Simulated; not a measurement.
## TiH2 under pressure: fit and missing row

TiH2, I4/mmm, a = 3.203 Å, c = 4.204 Å. The structure is a Materials Project entry; whether it is the stable form wasn't checked. The program: PBE, PAW, 420 eV, Γ-centred 18×18×18 mesh on 3 atoms, Gaussian smearing 0.10 eV; no spin polarisation. Cell and atoms are relaxed at each pressure, and no other structure is tried, so the rows at high pressure may lie past a change of phase.

| V (Å³/atom) | P (GPa) |
| --- | --- |
| ? | 40.03 |
| 6.404 | 20.00 |
| 6.745 | 10.00 |
| 6.950 | 5.01 |
| 7.090 | 2.00 |
| 7.190 | -0.02 |
| 7.296 | -1.99 |

**Question.** Take V0 = 7.190 Å³/atom, count pressures from its P0 = -0.02 GPa, fit the third-order Birch–Murnaghan form to the other rows, and predict the missing volume.

**Answer.** With the Eulerian strain f = ½[(V0/V)^(2/3) − 1] and y = (P − P0)/[3f(1 + 2f)^(5/2)], the form is the line y = B0 + 1.5 B0 (B0′ − 4) f. Rows (f, y): 0.04012, 137.1; 0.02176, 138.0; 0.01145, 138.4; 0.00469, 140.3; -0.00485, 138.7. Means f = 0.01463, y = 138.50; Σ(Δf)² = 0.001189, ΣΔfΔy = -0.06072; the slope is their ratio. y = 139.2 − 51.07 f GPa, so B0 = 139.2 GPa and B0′ = 4 + 2 × (-51.07)/(3 × 139.2) = 3.76. P = 40.03 GPa is met at f = 0.07073 (y = 135.59), so V = V0 (1 + 2f)^(−3/2) = 5.896 Å³/atom. The run gave 5.895 Å³/atom, so the fit is 0.001 Å³/atom too high, within twice the rms miss on the fitted rows (0.0005 Å³/atom). The form still works here, 91 % of the fitted range beyond its end.

The mesh isn't the same in all rows (18×18×18, 20×20×20).

Time and hardware: 7 of the runs behind this (inputs of 3 atoms) needed 20 to 27 s of wall time each (median 22 s), on one thread (processor not recorded). For example: PBE cell relaxation, 22 s. The program was a development build.
